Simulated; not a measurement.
## EuS: elastic constants from stress and strain

```xyz
2
Lattice="0.0000 2.9785 2.9785 2.9785 0.0000 2.9785 2.9785 2.9785 0.0000" Properties=species:S:1:pos:R:3 pbc="T T T"
Eu    0.0000    0.0000    0.0000
S     2.9785    2.9785    2.9785
```

Atoms are numbered in the order listed.

The cell is COD entry 1010394, as deposited and not checked against the literature; nothing was relaxed. It is an old determination, and later ones may differ.

Semilocal functionals without a Hubbard term describe localised f shells poorly; where the shell is localised, the real material differs.

The magnetic state is the one reached from the start moments; no search over orders was made, so it needn't be the ground state.

Spin–orbit coupling is left out, though it moves levels of the heavy atoms by tenths of an eV or more.

Level of theory: DFT, PBE, all-electron LAPW, scalar-relativistic.

Sampling and basis: a Γ-centred 10×10×10 k mesh, Fermi–Dirac smearing of 0.05 eV, basis error target 0.25 meV/atom, spin-polarised from start moments Eu1 7 μB.

The unstrained cell is at -2.39 GPa. Large strains and very small stresses are left out. Each strain is applied once, with fractional coordinates held (clamped ions), and σ below is the change of stress, positive in tension. One finite strain gives stress–strain coefficients at this pressure with an error of the order of the strain times third-order constants, a few per cent for each per cent of strain. In a metal the k mesh adds noise of tens of per cent to soft shears.

(1) Estimate the stiffness probed by this change, and the stress that it gives: xy engineering shear strain of -3 %.

(2) Estimate the stiffness probed by this change, and the stress that it gives: x and y strained by +1 %, z held.

(3) What do those two numbers (x and y strained by +1 %, z held) give for C11, and is the cell stable to tetragonal shear?

## Answers

(1) σxy = -0.85 GPa and γxy = 2εxy = -0.0300, so C44 (clamped ions) = σxy/γxy = 28 GPa.

(2) σxx = 1.05 GPa, σzz = 0.18 GPa and εxx = εyy = 0.0100, so C12 = σzz/(2εxx) = 9 GPa and C11 + C12 = σxx/εxx = 105 GPa.

(3) C11 = 105 − 9 = 96 GPa and C11 − C12 = 87 GPa: positive, so stable to it.

Cost: 3 timed runs behind this (inputs of 2 atoms) took 84 s to 2.7 min of wall time each, on one thread (processor not recorded). Launch command: `dft run input.yaml --threads 1 --pin off --max-ram 3072MiB --backend cpu --events-out ev --progress --plain --runs-dir out`. The program was a development build.
